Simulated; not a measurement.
Relaxing CuI

All numbers below come from an electronic-structure code, DFT PBE, scalar-relativistic, plane waves, PAW.

The start is a database structure of CuI, space group P6_3mc (No. 186).

Input of the last, converged step (default PAW datasets):

```yaml
crystal:
  lattice:
    - [4.2436967527, 0.0, 0.0]
    - [-2.1218483763, 3.6751491938, 0.0]
    - [0.0, 0.0, 6.98835615]
  atoms:
    - { symbol: Cu, position: [0.66666667, 0.33333333, 0.87267872] }
    - { symbol: Cu, position: [0.33333333, 0.66666667, 0.37267872] }
    - { symbol: I, position: [0.66666667, 0.33333333, 0.50232128] }
    - { symbol: I, position: [0.33333333, 0.66666667, 0.00232128] }
basis:
  ecutwfc: 420
kpoints:
  mp_grid: { grid: [6, 6, 4] }
hamiltonian:
  xc: pbe
scf:
  occupations: { method: gaussian, width: 0.02 }
output:
  forces: true
  stress: true
  eigenvalues: true
relax:
  adjacent_minimum: "off"
  f_tol: 0.01
  max_steps: 80
  cell: { stress_tol: 0.05 }
```

Launched as:

```bash
dft run input.yaml --threads 1 --pin off --max-ram 2560MiB --backend cpu --events-out ev --progress --plain --runs-dir out
```

It took 47 s on 1 thread of Arm Neoverse V2, with other jobs on the host, peak memory 0.38 GiB.

The program printed at the end:

```
SCF converged after 10 iterations
Free energy (F): -28276.719874 eV
Harris-Foulkes:  -28276.719874 eV  (|F-HF|=0.00e0)
Internal energy: -28276.719874 eV  (E = F + TS)
E sigma→0 (E₀):  -28276.719874 eV
Fermi energy:    8.603011 eV
--- Per-component energies (eV) ---
  E_band       = -1741.759523
  E_kinetic    = 978.624529
  E_local      = -15308.099268  (includes V_loc(G=0)·N_el)
  E_nonlocal   = 627.640213
  E_hartree    = 7113.952374
  E_xc         = -430.298076
  E_vxc        = -481.845028  (∫ρ·V_xc dr)
  E_paw        = -12985.064322  (= ΣΔE_a)
  E_vpaw       = -1785.984953  (= ΣTr[D̂ρ^β])
  E_aug_tail   = 0.000506  (compensation charges beyond the density's cutoff)
  E_ewald      = -8273.475831
  E_smearing   =  0.000000  (= −TS)
  E_closure    = 0.000000  (closes the sum)
  Σ components = -28276.719874   (vs F -28276.719874, Δ=0.00e0)
--- Forces (eV/Å), atoms counted from 1 ---
  atom   1  Cu     0.00000000     0.00000000    -0.00015574
  atom   2  Cu     0.00000000     0.00000000    -0.00015574
  atom   3  I      0.00000000     0.00000000     0.00015570
  atom   4  I      0.00000000     0.00000000     0.00015570
  max |Σ_I F_I| component: 9.18e-8 eV/Å
--- Stress (GPa, compression-positive) ---
       -0.001354       0.000000       0.000000
        0.000000      -0.001354       0.000000
        0.000000       0.000000      -0.016156
  P = ⅓ Tr σ = -0.0063 GPa (-0.063 kbar)
--- Relaxed structure (4 steps of the walk, 4 accepted, 1 SCFs on fresh bases) ---
  F+E_penalty+E_count = -28276.71987396 eV   max|allowed force component| = 1.557e-4 eV/Å   (the final SCF, on the basis selected at the relaxed cell)
  cell:  # Å, volume = 112.4000 Å³
    - [4.288466, 0.000000, 0.000000]
    - [-2.144233, 3.713920, 0.000000]
    - [0.000000, 0.000000, 7.057189]
  atoms:
    - { symbol: Cu, position: [0.666667, 0.333333, 0.873900] }
    - { symbol: Cu, position: [0.333333, 0.666667, 0.373900] }
    - { symbol: I, position: [0.666667, 0.333333, 0.501100] }
    - { symbol: I, position: [0.333333, 0.666667, 0.001100] }
```

Total energies depend on the potentials used, so only differences within one code and one set of settings carry meaning.

The result has space group P6_3mc (No. 186). Around Cu lie 4 I at 2.63 Å; I has 4 Cu at 2.63 Å.

Against the elements it lies at -0.138 eV/atom. Formation energies are uncorrected and refer to the elements' standard structures at the same level.

Spin–orbit coupling is left out.

A structure relaxed within its symmetry needn't be a true minimum.